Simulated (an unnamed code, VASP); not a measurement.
# Two plane-wave programs on MgS

```
CELL_PARAMETERS angstrom
3.97539 0.00000 0.00000
-1.98769 3.44279 0.00000
0.00000 0.00000 6.41935
ATOMIC_POSITIONS crystal
Mg 0.66667 0.33333 0.49831
Mg 0.33333 0.66667 0.99831
S 0.66667 0.33333 0.87669
S 0.33333 0.66667 0.37669
```

Alike in both runs: task single point; functional PBE; k mesh 9 × 9 × 4; occupations gaussian, width 0.02 eV; no spin polarisation.

|  | VASP | unnamed code |
| --- | --- | --- |
| version | VASP 6.6.1 | unnamed code |
| potentials or method | VASP PAW PBE potentials, release 64 (Mg, S) | scalar-relativistic, plane waves, PAW |
| plane-wave cutoff (eV) | 520 | 420 |
| valence electrons in the cell | 16 | 32 |

The unnamed code gave:

| Property | Result |
| --- | --- |
| gap on the k mesh at the Fermi level (eV) | 3.67 |
| least direct gap on the mesh (eV) | 3.67 |
| pressure (GPa) | 3.1 |
| largest component of the traceless stress (GPa) | 0.20 |
| rms of the force components (eV/Å) | 0.017 |

**Question.** What did VASP give for the same quantities?

**Answer.** gap on the k mesh at the Fermi level (eV): 3.66; least direct gap on the mesh (eV): 3.66; pressure (GPa): 3.0; largest component of the traceless stress (GPa): 0.20; rms of the force components (eV/Å): 0.017.

Atom by atom the forces differ by 0.000 eV/Å (rms over components). The functional is the same, so the differences come from potentials, cutoffs and numerics. The two sets of potentials don't hold the same shells in valence.

Caveats: an odd mesh through Γ misses points on the zone boundary, where band edges often lie.

How long it took:

- unnamed code: 2.8 s of wall time on 1 thread (processor not recorded), started by `dft run input.yaml --threads 1 --pin off --max-ram 1331MiB --backend cpu --events-out ev --progress --plain --runs-dir out`.

Each time is that of a single run on a host shared with other jobs, which can slow it. A time includes anything else that the run computed. The unnamed code was a development build. These times show the scale of the cost.
